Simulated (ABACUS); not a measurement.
## TiRh under changes of volume

One of the cells (15.116 Å³/atom); the others are scaled copies at fixed shape and fractional positions:

```
Rh Ti
1.0
     3.11520    0.00000    0.00000
     0.00000    3.11520    0.00000
     0.00000    0.00000    3.11520
Rh Ti
1 1
Direct
  0.00000 0.00000 0.00000
  0.50000 0.50000 0.50000
```

The cell comes from a database or a generator and needn't be the stable form of this composition.

| Quantity | Value |
| --- | --- |
| Program | ABACUS 3.10.1 |
| Functional | PBEsol |
| Potentials or basis | PseudoDojo NC SR 0.4.1 PBEsol standard |
| Cutoff | 1211 eV |
| Density cutoff | 4844 eV |
| Basis | plane waves |
| k mesh | 9 × 9 × 9 |
| Occupations | fermi-dirac, width 0.05 eV |
| Spin | no spin polarisation |

```tsv
volume (Å³/atom)	energy over the lowest point (meV/atom)	pressure (GPa)
14.209	?	?
14.511	0.00	-0.2
14.813	4.22	-4.3
15.116	15.73	-7.9
15.418	33.76	-11.2
15.720	57.60	-14.1
16.023	86.60	-16.6
```

What does the run at 14.209 Å³/atom give?

Energy over the lowest point 3.95 meV/atom; pressure 4.4 GPa.

Worked out: A Birch-Murnaghan fit of order 3 (a polynomial in V^(-2/3)) to the other rows has its minimum at 14.50 Å³/atom, just outside them, with B0 = V·E''(V) = 210 GPa and B' = 4.7. It gives 4.05 meV/atom at 14.209 Å³/atom, against the run's 3.95, and -dE/dV = 4.5 GPa, against 4.4.

Energies are extrapolated to zero smearing.

Time and hardware: 7 timed runs behind this (PBEsol equation of state; inputs of 2 atoms) took 16 to 25 s of wall time each (median 17 s), on 4 MPI ranks of Intel Xeon Platinum 8375C (Ice Lake). Launch command: `OMP_NUM_THREADS=1 mpirun -np 4 abacus > log`. The hosts were shared with other jobs, which can slow a run.
